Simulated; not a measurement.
# NbSb2 (C2/m): reference runs

Aim: a first look at NbSb2 with PBEsol, on the cell as given and on a disturbed one.

Everything below comes from runs of the program. Logs are shortened: lines on timing, memory, paths and dates and some standing lists are left out, and cuts for length are marked.

## Step 1: The structure

It takes space group C2/m (No. 12, monoclinic). The conventional cell has a = 10.239 Å, b = 3.632 Å, c = 8.333 Å, α = 90.00°, β = 120.07°, γ = 90.00°. Sb (site symmetry m) is surrounded by 5 Nb at 2.91 to 2.97 Å and 3 Sb at 3.25 to 3.28 Å. Around Sb (site symmetry m) lie 3 Sb at 2.71 to 3.06 Å and 3 Nb at 2.84 to 2.85 Å. Around Nb (site symmetry m) lie 8 Sb at 2.84 to 2.97 Å and 1 Nb at 3.24 Å.

## Step 2: Single point, PBEsol

Contents of input.yaml:

```yaml
crystal:
  lattice:
    - [5.1195, -1.81595, 0.0]
    - [5.1195, 1.81595, 0.0]
    - [-4.1753136159, 0.0, 7.2114939651]
  atoms:
    - { symbol: Sb, position: [0.404, 0.404, 0.607] }
    - { symbol: Sb, position: [0.596, 0.596, 0.393] }
    - { symbol: Sb, position: [0.858, 0.858, 0.973] }
    - { symbol: Sb, position: [0.142, 0.142, 0.027] }
    - { symbol: Nb, position: [0.157, 0.157, 0.696] }
    - { symbol: Nb, position: [0.843, 0.843, 0.304] }
hamiltonian:
  xc: pbesol
  pseudopotentials: { kind: paw }
kpoints:
  mp_grid: { grid: [8, 8, 4] }
scf:
  occupations: { method: fermi_dirac, width: 0.05 }
output:
  forces: true
  stress: true
  eigenvalues: true
```

Potentials or basis: built-in PAW.

Launch:

```
$ dft run input.yaml --threads 2 --pin off --max-ram 5632MiB --backend cpu --events-out ev --progress --plain --runs-dir out
```

Standard output:

```text
Warning: RAYON_NUM_THREADS=2 ignored (pool sized by the plan → 2); use --threads N
Engine: dft, x86_64-unknown-linux-gnu
Pseudopotentials: kind: paw
Pseudopotential: Sb, paw, valence charge 15, recommended cutoff 420 eV (normal), Sb.paw
Pseudopotential: Nb, paw, valence charge 13, recommended cutoff 420 eV (normal), Nb.paw
Functional definition: PBEsol
  exchange = pbesol_x
  correlation = pbesol_c
Crystal: 6 atoms, lattice volume = 134.087 Å³
Basis set: ecut = 420 eV, 2605 PW (Γ), exchange–correlation on 80×80×120 points (8 copies of the dense FFT grid, shifted against one another)
Bands: 52, of which v1, the nominal top of the filled ones, is band 43 counted from 1 (42 counted from 0)
Symmetry: 4 space group operations
Space group: C2/m (ITA 12), of the structure as read, at distance tolerance 5.1e-5 Å
k-points: 78 of 256
Non-local potential: Sb, projectors of the file, l = 0: 2, l = 1: 2, l = 2: 2, l = 3: 2
Non-local potential: Nb, projectors of the file, l = 0: 3, l = 1: 2, l = 2: 2, l = 3: 1
PAW form: soft (Blöchl's): semilocal exchange-correlation on the pseudo side does not see the compensation charge
PAW frozen core: Sb, regenerated for the run's functional, and the local potential with it (the file was generated under x = pbe(κ = 0.804, μ = 0.2195149727645171), c = pbe(β = 0.06672455060314922))
PAW frozen core: Nb, regenerated for the run's functional, and the local potential with it (the file was generated under x = pbe(κ = 0.804, μ = 0.2195149727645171), c = pbe(β = 0.06672455060314922))
PAW one-centre angular grid: Sb, 590 points (default); XC on 64 Gauss nodes
PAW one-centre angular grid: Nb, 590 points (default); XC on 64 Gauss nodes
Initial density: superposition of atomic densities (neutral atoms: chi_scale 0, normalization atom), corrected by the library's trained network
Initial wavefunctions: pseudopotential atomic-orbital guess
Functional: x = pbesol(κ = 0.804, μ = 0.12345679012345678), c = pbesol(β = 0.046)
SCF iter   1: F=—  HF=-34625.137658 eV  |F-HF|=—  |Δ(HF+E_count)|=         —  Δρ=6.57e-3  dr2=7.01e-2  ethr=1.77e-3  ⟨swp⟩=7.0  Hψ=16441  notcnv=0  defer=11
preconditioner: auto → Kerker (q_TF=auto, 2.534 Å⁻¹)  [metal: Δε(μ)=0.051 eV  Ē_g=6.857 eV  σ=0.050 eV  W_gap=0.25  n_scr=34 (ndim 8)  ℏωp=17.6 eV  f_vac=0.000  D(μ)=0.96/eV (n_scr^D=2)]
SCF iter   2: F=—  HF=-34625.129655 eV  |F-HF|=—  |Δ(HF+E_count)|=   8.00e-3  Δρ=3.58e-3  dr2=2.20e-2  ethr=8.15e-5  ⟨swp⟩=1.6  Hψ=4850  notcnv=0  defer=59
SCF iter   3: F=—  HF=-34625.126685 eV  |F-HF|=—  |Δ(HF+E_count)|=   2.97e-3  Δρ=4.20e-4  dr2=3.33e-4  ethr=2.56e-5  ⟨swp⟩=2.0  Hψ=4619  notcnv=0  defer=59
SCF iter   4: F=—  HF=-34625.126666 eV  |F-HF|=—  |Δ(HF+E_count)|=   1.88e-5  Δρ=9.67e-5  dr2=3.01e-5  ethr=3.88e-7  ⟨swp⟩=2.0  Hψ=5036  notcnv=0  defer=59
SCF iter   5: F=—  HF=-34625.126618 eV  |F-HF|=—  |Δ(HF+E_count)|=   4.81e-5  Δρ=3.42e-5  dr2=4.42e-6  ethr=3.49e-8  ⟨swp⟩=2.0  Hψ=4838  notcnv=0  defer=59
SCF iter   6: F=—  HF=-34625.126617 eV  |F-HF|=—  |Δ(HF+E_count)|=   7.17e-7  Δρ=1.20e-5  dr2=3.63e-7  ethr=5.13e-9  ⟨swp⟩=2.0  Hψ=5001  notcnv=0  defer=60
SCF iter   7: F=-34625.126617 eV  HF=-34625.126617 eV  |F-HF|=2.85e-8  |Δ(HF+E_count)|=   6.53e-8  Δρ=3.51e-6  dr2=3.43e-8  ethr=1.16e-10  ⟨swp⟩=10.3  Hψ=16321  notcnv=0
SCF 1 converged in 7 iterations: F = -34625.126617 eV  dr2 = 3.43e-8
SCF converged after 7 iterations
Free energy (F): -34625.126617 eV
Harris-Foulkes:  -34625.126617 eV  (|F-HF|=2.85e-8)
Internal energy: -34625.118444 eV  (E = F + TS)
E sigma→0 (E₀):  -34625.122531 eV
Entropy (-TS):   -0.008173 eV (-1.362 meV/atom)
Fermi energy:    14.085266 eV
--- Per-component energies (eV) ---
  E_band       = -658.709034
  E_kinetic    = 1624.228122
  E_local      = -7114.856985  (includes V_loc(G=0)·N_el)
  E_nonlocal   = 1706.188909
  E_hartree    = 3073.461404
  E_xc         = -901.611074
  E_vxc        = -815.453994  (∫ρ·V_xc dr)
  E_paw        = -24041.270373  (= ΣΔE_a)
  E_vpaw       = -2205.739239  (= ΣTr[D̂ρ^β])
  E_aug_tail   = 0.000005  (compensation charges beyond the density's cutoff)
  E_ewald      = -8972.963299
  E_core_change = 1.704846  (= ΣΔE_core)
  E_smearing   = -0.008173  (= −TS)
  E_closure    = 0.000000  (closes the sum)
  Σ components = -34625.126617   (vs F -34625.126617, Δ=0.00e0)
--- Forces (eV/Å), atoms counted from 1 ---
  atom   1  Sb     0.02717484     0.00000000     0.20898508
  atom   2  Sb    -0.02717484    -0.00000000    -0.20898508
  atom   3  Sb    -0.55879938     0.00000000    -0.48326759
  atom   4  Sb     0.55879938    -0.00000000     0.48326759
  atom   5  Nb    -0.21184149     0.00000000    -0.46043623
  atom   6  Nb     0.21184149    -0.00000000     0.46043623
  max |Σ_I F_I| component: 1.11e-16 eV/Å
--- Stress (GPa, compression-positive) ---
        0.530124       0.000000      -0.737983
        0.000000      -1.837291      -0.000000
       -0.737983      -0.000000      -0.380191
  P = ⅓ Tr σ = -0.5625 GPa (-5.625 kbar)
--- Band table (eV; the first three rows and the last of 78) ---
  k-point 0: bands = ["-40.7784", "-40.7658", "-16.9689", "-16.9607", "-16.9217", "-16.8970", "-16.8761", "-16.8070", "-14.8623", "-14.7219", "-14.7020", "-14.7000", "-14.6501", "-14.6186", "-14.6046", "-14.5970", "-14.5966", "-14.5351", "-14.5267", "-14.5196", "-14.5124", "-14.4967", "-14.4867", "-14.4722", "-14.4705", "-14.4696", "-14.4655", "-14.4233", "1.5973", "3.5338", "5.2789", "6.7997", "8.5033", "9.3548", "9.8862", "11.5135", "12.4390", "12.5427", "12.5842", "12.6370", "13.2044", "13.4355", "13.8238", "14.5980", "15.4121", "16.3940", "16.4064", "16.9397", "16.9691", "17.1965", "18.2196", "18.5850"]
  k-point 1: bands = ["-40.7783", "-40.7659", "-16.9730", "-16.9570", "-16.9235", "-16.8957", "-16.8775", "-16.8045", "-14.8622", "-14.7220", "-14.7015", "-14.6997", "-14.6503", "-14.6186", "-14.6029", "-14.5970", "-14.5959", "-14.5336", "-14.5285", "-14.5217", "-14.5123", "-14.4971", "-14.4866", "-14.4726", "-14.4715", "-14.4695", "-14.4652", "-14.4231", "1.7494", "3.1293", "5.5144", "6.8233", "8.6858", "9.5479", "9.8470", "11.7251", "11.7892", "12.3713", "12.5747", "12.8128", "13.3224", "13.4092", "13.4852", "14.7162", "15.6418", "15.9300", "16.2660", "16.7534", "17.0429", "17.2506", "18.3194", "18.5897"]
  k-point 2: bands = ["-40.7782", "-40.7659", "-16.9761", "-16.9542", "-16.9254", "-16.8942", "-16.8790", "-16.8021", "-14.8622", "-14.7221", "-14.7009", "-14.6993", "-14.6504", "-14.6186", "-14.6010", "-14.5971", "-14.5955", "-14.5313", "-14.5304", "-14.5244", "-14.5122", "-14.4975", "-14.4865", "-14.4729", "-14.4724", "-14.4695", "-14.4649", "-14.4230", "2.0033", "2.6840", "5.6770", "6.8353", "9.0370", "9.5260", "10.0940", "10.9685", "12.2473", "12.3112", "12.3949", "12.6543", "13.0600", "13.4418", "13.9743", "14.2080", "15.8918", "15.9741", "16.0664", "16.5525", "17.0257", "17.1881", "18.3485", "18.4113"]
  k-point 77: bands = ["-40.7782", "-40.7658", "-16.9694", "-16.9595", "-16.9292", "-16.8937", "-16.8749", "-16.8075", "-14.8819", "-14.8137", "-14.7018", "-14.6247", "-14.6187", "-14.6165", "-14.5951", "-14.5925", "-14.5752", "-14.5578", "-14.5425", "-14.5310", "-14.5073", "-14.4865", "-14.4846", "-14.4826", "-14.4782", "-14.4662", "-14.4435", "-14.4332", "3.0716", "3.1145", "4.5241", "4.6805", "8.7998", "8.9489", "11.9768", "12.4239", "12.5331", "12.6097", "12.6977", "13.1459", "13.4788", "13.6526", "14.2565", "14.4179", "15.2763", "15.5321", "15.9397", "16.7297", "16.9604", "17.0763", "17.9900", "18.3628"]
```

Run time: 14 s. Hardware: 2 threads of AMD EPYC 7R43 (Zen 3), shared host; peak memory 0.76 GiB.

What came out:

```yaml
Free_energy: -34625.1266 eV
Pressure: -0.6 GPa
Largest_force: 0.739 eV/Å
Band_gap_on_the_k_mesh: none (metal or under the smearing width)
```

Forces on the atoms (eV/Å):
```
Sb   0.027  0.000  0.209
Sb  -0.027  0.000 -0.209
Sb  -0.559  0.000 -0.483
Sb   0.559  0.000  0.483
Nb  -0.212  0.000 -0.460
Nb   0.212  0.000  0.460
```

Caveat: the PAW data sets come from PBE, with cores solved anew for the run's functional, which leaves a small shift of forces and pressure. The run has no spin-orbit coupling, so splittings on Sb are missing.

## Step 3: Single point, PBEsol (atoms moved at random, drawn with an rms of 0.05 Å)

Contents of input.yaml:

```yaml
crystal:
  lattice:
    - [5.1195, -1.81595, 0.0]
    - [5.1195, 1.81595, 0.0]
    - [-4.1753136159, 0.0, 7.2114939651]
  atoms:
    - { symbol: Sb, position: [0.404558, 0.402177, 0.603906] }
    - { symbol: Sb, position: [0.583401, 0.603997, 0.390396] }
    - { symbol: Sb, position: [0.860607, 0.850624, 0.973593] }
    - { symbol: Sb, position: [0.137165, 0.140869, 0.022129] }
    - { symbol: Nb, position: [0.146749, 0.170236, 0.699233] }
    - { symbol: Nb, position: [0.851613, 0.839221, 0.302876] }
hamiltonian:
  xc: pbesol
  pseudopotentials: { kind: paw }
kpoints:
  mp_grid: { grid: [8, 8, 4] }
scf:
  occupations: { method: fermi_dirac, width: 0.05 }
output:
  forces: true
  stress: true
  eigenvalues: true
  write_density: true
  write_potential: true
  elf: true
  volumetric_format: npy
```

Potentials or basis: built-in PAW.

Launch:

```
$ dft run input.yaml --threads 2 --pin off --max-ram 5632MiB --backend cpu --events-out ev --progress --plain --runs-dir out
```

Run time: 66 s. Hardware: 2 threads of AMD EPYC 7R43 (Zen 3), shared host; peak memory 0.91 GiB.

Results (log left out):

| Quantity | Value |
| --- | --- |
| Free energy | -34625.0564 eV |
| Pressure | -0.2 GPa |
| Largest force | 1.209 eV/Å |
| Band gap on the k mesh | none (metal or under the smearing width) |

Forces in eV/Å, atoms in the order of the input:
```
Sb  -0.019  0.080  0.307
Sb   0.248 -0.196 -0.034
Sb  -0.181  0.263 -0.494
Sb   0.426 -0.089  0.860
Nb  -0.161 -0.481 -1.098
Nb  -0.313  0.422  0.458
```

Stress tensor (GPa, compression positive):
```
 0.96  0.06 -1.22
 0.06 -1.74  0.26
-1.22  0.26  0.26
```

Levels at points of the mesh, in eV from the Fermi level:
```csv
k point,band 40,band 41,band 42,band 43,band 44,band 45,band 46,band 47
"(0.00, 0.00, 0.00)",-1.46,-0.84,-0.65,-0.24,0.49,1.37,2.32,2.38
"(0.00, 0.00, -0.50)",-1.41,-1.08,-0.60,-0.16,0.18,1.76,1.92,2.09
"(0.00, -0.50, 0.00)",-1.78,-1.60,-1.23,-0.94,1.22,1.82,1.93,2.09
"(0.00, -0.50, -0.50)",-1.75,-1.55,-1.28,-0.67,0.50,0.93,1.73,2.02
"(-0.50, 0.00, 0.00)",-1.90,-1.56,-1.23,-1.01,1.15,1.90,1.96,2.22
"(-0.50, 0.00, -0.50)",-1.79,-1.54,-1.28,-0.65,0.39,1.00,1.65,2.04
"(-0.50, -0.50, 0.00)",-0.67,-0.61,-0.25,-0.07,0.43,0.55,1.75,2.22
"(-0.50, -0.50, -0.50)",-0.99,-0.67,-0.35,0.16,0.37,1.18,1.43,1.89
```

Caveat: the PAW data sets come from PBE, with cores solved anew for the run's functional, which leaves a small shift of forces and pressure. Spin-orbit coupling is left out, which matters for the levels of Sb.
